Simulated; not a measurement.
Runs of the program on MnSe. It takes space group F-43m (No. 216, cubic). The conventional cell has a = 5.820 Å, b = 5.820 Å, c = 5.820 Å, α = 90.00°, β = 90.00°, γ = 90.00°. Around Se (site symmetry -43m) lie 4 Mn at 2.52 Å. Mn (site symmetry -43m) is surrounded by 4 Se at 2.52 Å.

```csv
level,potentials or basis,spin,U,k mesh,cutoff (eV),smearing,gap on the mesh (eV),pressure (GPa),moment (μB)
PBEsol,"all-electron LAPW, scalar-relativistic","collinear, ferromagnetic start",-,8 × 8 × 8,285,gaussian 0.05 eV,none,-0.3,4.88
PBEsol+D3(BJ)+U,"all-electron LAPW, relativistic spinors","non-collinear, ferromagnetic start, SOC",Mn d U = 7.0 eV,6 × 6 × 6,285,gaussian 0.1 eV,0.77,3.7,5.00
RPBE,"all-electron LAPW, scalar-relativistic","collinear, ferromagnetic start",-,8 × 8 × 8,285,gaussian 0.02 eV,none,(a),4.99
LDA,"all-electron LAPW, scalar-relativistic","collinear, ferromagnetic start",-,8 × 8 × 8,286,gaussian 0.02 eV,none,-3.0,4.82
LDA+U,"all-electron LAPW, relativistic spinors","non-collinear, random start, SOC",Mn d U = 5 eV,6 × 6 × 6,286,gaussian 0.05 eV,0.65,(b),5.00
```

Alike in all rows: task single point; cell as given; basis error allowed 0.001 eV/atom.

Q: Fill in the values left out.

A: (a) 5.6; (b) 2.2.

Caveats: a cell with one magnetic atom can't hold antiferromagnetic order, which such compounds often take; semilocal functionals often make such compounds metallic where correlation or magnetic order opens a gap, which also shifts bond lengths (some runs); the magnetic state may not be the lowest (some runs); U is the effective U less J, on atomic orbitals that reach past the spheres (some runs).

A k mesh can miss the band edges, and rows without SOC leave out spin-orbit coupling on Se.

A gap of «none» marks a metal or a gap under the smearing width.

Wall time of the runs with 2 atoms in the input: RPBE single point, 20 s; PBEsol single point, 20 s; LDA single point, 21 s; PBEsol+D3(BJ)+U single point with spin-orbit coupling, 2 min; LDA+U single point with spin-orbit coupling, 6.7 min. They ran on 2 threads of Intel Xeon at 2.7 GHz. Launch command: `dft run input.yaml --threads 2 --pin off --max-ram 6144MiB --backend cpu --events-out ev --progress --plain --runs-dir out`. Each time covers all that its run computed. The hosts were shared, and the program was a development build.
